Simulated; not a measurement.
# What a change of settings does to a run on LuH2

The cell is COD entry 9009021, as deposited and not checked against the literature; nothing was relaxed.

First run: DFT, PBE, PAW with the program's default frozen-core files, scalar-relativistic.

Command: `dft run input.yaml --threads 1 --pin off --max-ram 4096MiB --backend cpu --events-out ev --progress --plain --runs-dir out` The run took 11 s on 1 thread of AMD EPYC 9R45 96-Core Processor (Zen 5) (shared host), peak memory 0.42 GiB.

```yaml
crystal:
  lattice:
    - [0.0, 2.5165, 2.5165]
    - [2.5165, 0.0, 2.5165]
    - [2.5165, 2.5165, 0.0]
  atoms:
    - { symbol: Lu, position: [0.0, 0.0, 0.0] }
    - { symbol: H, position: [0.25, 0.25, 0.25] }
    - { symbol: H, position: [0.75, 0.75, 0.75] }
kpoints:
  mp_grid: { grid: [8, 8, 8] }
  band_path:
    path:
      - [0.0, 0.0, 0.0]
      - [0.5, 0.0, 0.5]
      - [0.625, 0.25, 0.625]
      - [0.375, 0.375, 0.75]
      - [0.0, 0.0, 0.0]
      - [0.5, 0.5, 0.5]
      - [0.5, 0.25, 0.75]
      - [0.5, 0.0, 0.5]
    npoints: 14
scf:
  occupations: { method: fermi_dirac, width: 0.02 }
hamiltonian:
  xc: pbe
  pseudopotentials: { kind: paw }
output:
  forces: true
  stress: true
  eigenvalues: true
  efg: { contact_densities: true }
  populations: true
  bader: true
  dos: { projected: true, de: 0.2, e_range: [-14, 8] }
  write_density: true
  write_potential: true
  elf: true
  volumetric_format: npy
```

Result: converged; pressure -0.67 GPa; 6 SCF iterations.

No spin–orbit coupling, which matters for the heavy atoms here.

A second input differs as follows:

```diff
@@ -23,7 +23,9 @@
 scf:
   occupations: { method: fermi_dirac, width: 0.02 }
+  max_iter: 100
 hamiltonian:
   xc: pbe
   pseudopotentials: { kind: paw }
+  hubbard: { sites: [{ species: H, l: f, u_eff: 30.0 }] }
 output:
   forces: true
@@ -32,9 +34,3 @@
   efg: { contact_densities: true }
   populations: true
-  bader: true
-  dos: { projected: true, de: 0.2, e_range: [-14, 8] }
-  write_density: true
-  write_potential: true
-  elf: true
-  volumetric_format: npy
```

Task: What is wrong with it, and what does the program do?

Result: The fault is a U on a shell that isn't there. The run refused before any iteration. The log ends:
```
Error: inconsistent input (hamiltonian.hubbard.sites[].l, hamiltonian.hubbard.sites[].shell): the file of H doesn't list 4f, and it can't be added: PBE doesn't bind the shell 4f of the free atom, whose level lies at +1.14 eV. Type an atom or ion with it (hamiltonian.pseudopotentials.projection_atoms), take another file or name another shell
```
